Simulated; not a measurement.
# MgF2 with a defect (In on a Mg site): a single-point run

The task is a single point on MgF2 with a defect (In on a Mg site) that gives the gradients at the nuclei.

Computed with an electronic-structure code (DFT, PBE, plane-wave PAW, default files, scalar-relativistic, unless a step's input says otherwise).

## 1. The starting structure

Symmetry: R-3, No. 148, trigonal system. Conventional cell: a = 7.089 Å, b = 7.089 Å, c = 17.363 Å, α = 90.00°, β = 90.00°, γ = 120.00°. In (site symmetry -3) is surrounded by 6 F at 2.05 Å. Mg (site symmetry -3) has 6 F at 2.05 Å as nearest neighbours. Around Mg (site symmetry -1) lie 6 F at 2.05 Å. F (site symmetry 3) is surrounded by 3 Mg at 2.05 Å. F (site symmetry 1) is surrounded by 2 Mg at 2.05 Å and 1 In at 2.05 Å. F (site symmetry 1) has 3 Mg at 2.05 Å as nearest neighbours.

The input asks for a charge of +1 e on the cell.

Coordinates:

```xyz
24
Lattice="0.0000 5.0123 5.0123 5.0123 0.0000 5.0123 5.0123 5.0123 0.0000" Properties=species:S:1:pos:R:3 pbc="T T T"
In    0.0000    2.5062    2.5062
Mg    5.0123    2.5062    2.5062
Mg    2.5062    2.5062    0.0000
Mg    2.5062    2.5062    5.0123
Mg    2.5062    0.0000    2.5062
Mg    2.5062    5.0123    2.5062
Mg    0.0000    0.0000    0.0000
Mg    5.0123    5.0123    5.0123
F     6.7162    5.8147    4.2100
F     1.7038    5.8147    4.2100
F     5.8147    4.2100    6.7162
F     5.8147    4.2100    1.7038
F     4.2100    6.7162    5.8147
F     4.2100    1.7038    5.8147
F     3.3085    3.3085    3.3085
F     8.3208    8.3208    8.3208
F     1.7038    1.7038    1.7038
F     6.7162    6.7162    6.7162
F     5.8147    8.3208    4.2100
F     5.8147    3.3085    4.2100
F     4.2100    5.8147    8.3208
F     4.2100    5.8147    3.3085
F     8.3208    4.2100    5.8147
F     3.3085    4.2100    5.8147
```

## 2. Input and run

Contents of input.yaml:

```yaml
crystal:
  lattice:
    - [0.0, 5.012339, 5.012339]
    - [5.012339, 0.0, 5.012339]
    - [5.012339, 5.012339, 0.0]
  atoms:
    - { symbol: In, position: [0.5, 0.0, 0.0] }
    - { symbol: Mg, position: [0.0, 0.5, 0.5] }
    - { symbol: Mg, position: [0.0, 0.0, 0.5] }
    - { symbol: Mg, position: [0.5, 0.5, 0.0] }
    - { symbol: Mg, position: [0.0, 0.5, 0.0] }
    - { symbol: Mg, position: [0.5, 0.0, 0.5] }
    - { symbol: Mg, position: [0.0, 0.0, 0.0] }
    - { symbol: Mg, position: [0.5, 0.5, 0.5] }
    - { symbol: F, position: [0.3300365, 0.5098905, 0.8300365] }
    - { symbol: F, position: [0.8300365, 0.0098905, 0.3300365] }
    - { symbol: F, position: [0.5098905, 0.8300365, 0.3300365] }
    - { symbol: F, position: [0.0098905, 0.3300365, 0.8300365] }
    - { symbol: F, position: [0.8300365, 0.3300365, 0.5098905] }
    - { symbol: F, position: [0.3300365, 0.8300365, 0.0098905] }
    - { symbol: F, position: [0.3300365, 0.3300365, 0.3300365] }
    - { symbol: F, position: [0.8300365, 0.8300365, 0.8300365] }
    - { symbol: F, position: [0.1699635, 0.1699635, 0.1699635] }
    - { symbol: F, position: [0.6699635, 0.6699635, 0.6699635] }
    - { symbol: F, position: [0.6699635, 0.1699635, 0.9901095] }
    - { symbol: F, position: [0.1699635, 0.6699635, 0.4901095] }
    - { symbol: F, position: [0.9901095, 0.6699635, 0.1699635] }
    - { symbol: F, position: [0.4901095, 0.1699635, 0.6699635] }
    - { symbol: F, position: [0.1699635, 0.9901095, 0.6699635] }
    - { symbol: F, position: [0.6699635, 0.4901095, 0.1699635] }
total_charge: 1
kpoints:
  mp_grid: { grid: [1, 1, 1] }
scf:
  occupations: { method: fermi_dirac, width: 0.01 }
  max_iter: 50
hamiltonian:
  xc: pbe
  pseudopotentials: { kind: paw }
output:
  forces: true
  stress: true
  populations: true
  efg:
    quadrupole_moments_barn: { In: 0.772, Mg: 0.1994 }
    contact_densities: true
```

The run is started by

```console
dft run input.yaml --threads 1 --pin off --max-ram 3072MiB --backend cpu --events-out ev --progress --plain --runs-dir out
```

**Question.** How will this run end, and is anything wrong with its input?

The run converged and reported no error, with warnings (gradients without spin orbit). Convergence says nothing about whether the input makes sense.

Look at the input: kpoints.mp_grid.grid is [1, 1, 1]. One k-point can't sample the Brillouin zone of so small a cell.

Run again and compare: set kpoints.mp_grid.grid to [3, 3, 3].

Of two timed runs behind this (inputs of 24 atoms), the shorter took 5 s of wall time and the longer 14 s, on one thread of Intel Xeon Platinum 8488C (Sapphire Rapids). The hosts were shared with other jobs. The program was a development build.
